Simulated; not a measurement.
Input and command of a plane-wave DFT calculation:

```yaml
crystal:
  lattice:
    - [3.897, 0.0, 0.0]
    - [0.0, 3.897, 0.0]
    - [0.0, 0.0, 3.897]
  atoms:
    - { symbol: Mn, position: [0.0, 0.0, 0.0], spin: 4.44 }
    - { symbol: Pt, position: [0.0, 0.5, 0.5], spin: 0.21 }
    - { symbol: Pt, position: [0.5, 0.0, 0.5], spin: 0.21 }
    - { symbol: Pt, position: [0.5, 0.5, 0.0], spin: 0.21 }
basis: {}
kpoints:
  mp_grid: { grid: [12, 12, 12] }
hamiltonian:
  xc: r2scan
  pseudopotentials: { kind: paw, source: dft }
scf:
  occupations: { method: gaussian, width: 0.1 }
output:
  forces: true
  stress: true
  eigenvalues: true
  populations: true
magnetization:
  spin_polarized: true
```

```bash
dft run input.yaml --threads 1 --pin off --max-ram 2560MiB --backend cpu --events-out ev --progress --plain --runs-dir out
```

Processor: Intel(R) Xeon(R) Processor @ 2.50GHz (Skylake/Cascade Lake), 1 thread, on a host shared with other jobs.

Task: Estimate time, memory and problem size.

Result: About 5.8 min on 1 thread of Intel(R) Xeon(R) Processor @ 2.50GHz (Skylake/Cascade Lake), with other jobs on the host, peak memory 1 GiB. It solves 45 bands at 84 k points (the mesh reduced by symmetry) with about 2601 plane waves, in 20 SCF iterations.
